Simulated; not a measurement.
LiHF₂: what symmetry allows forces and stress to be

```
Li H F
1.0
     1.56417    0.90307    4.26298
    -1.56417    0.90307    4.26298
     0.00000   -1.80615    4.26298
Li H F
1 1 2
Direct
  0.00300 0.00300 0.00300
  0.50154 0.50154 0.50154
  0.42132 0.42132 0.42132
  0.57415 0.57415 0.57415
```

All numbers below come from an electronic-structure code, DFT PBE, scalar-relativistic, plane waves, PAW.

Settings: cutoff 420 eV, Γ-centred mesh 9×9×9 on the computed 4-atom cell, Gaussian smearing of 0.02 eV; no spin polarisation.

This distorted cell has space group R3m, with 6 operations.

Task: Without a calculation: in which directions can each atom feel a force?

Result: A force must be left unchanged by every operation that keeps its atom in place, so it lies in the space that those operations leave fixed. Atoms that the group maps onto each other feel forces of one size.
| atom | site symmetry | operations at the site | equivalent to atom | allowed force (Cartesian) |
| --- | --- | --- | --- | --- |
| Li1 | 3m | 6 | 1 | along (0.00, 0.00, 1.00) |
| H2 | 3m | 6 | 2 | along (0.00, 0.00, 1.00) |
| F3 | 3m | 6 | 3 | along (0.00, 0.00, 1.00) |
| F4 | 3m | 6 | 4 | along (0.00, 0.00, 1.00) |

That leaves 4 independent force components of 12, tied by 1 condition that the forces sum to zero, so 3 remain. A relaxation in this cell that keeps the symmetry moves the atoms in these directions alone.

Task: And the stress tensor?

Result: It must be invariant under the point group, which leaves 2 independent components: yz, xz, xy vanish; xx = yy.

Task: Do the computed values obey this?

Result: Yes. Forces (eV/Å):
```
Li1  0.000  0.000  0.046
H2   0.000  0.000 -2.455
F3   0.000  0.000 -7.767
F4   0.000  0.000 10.177
```

Stress (GPa, compression positive, xx yy zz yz xz xy): -3.17 -3.17 70.30 0.00 0.00 0.00. The program imposes the same operations on density, forces and stress, so this confirms the analysis and is no independent test of the calculation.

The PBE single point behind this (4 atoms in its input) needed 4.2 s (wall time) on one thread (processor not recorded). Command: `dft run input.yaml --threads 1 --pin off --max-ram 1331MiB --backend cpu --events-out ev --progress --plain --runs-dir out`. The program was a development build.
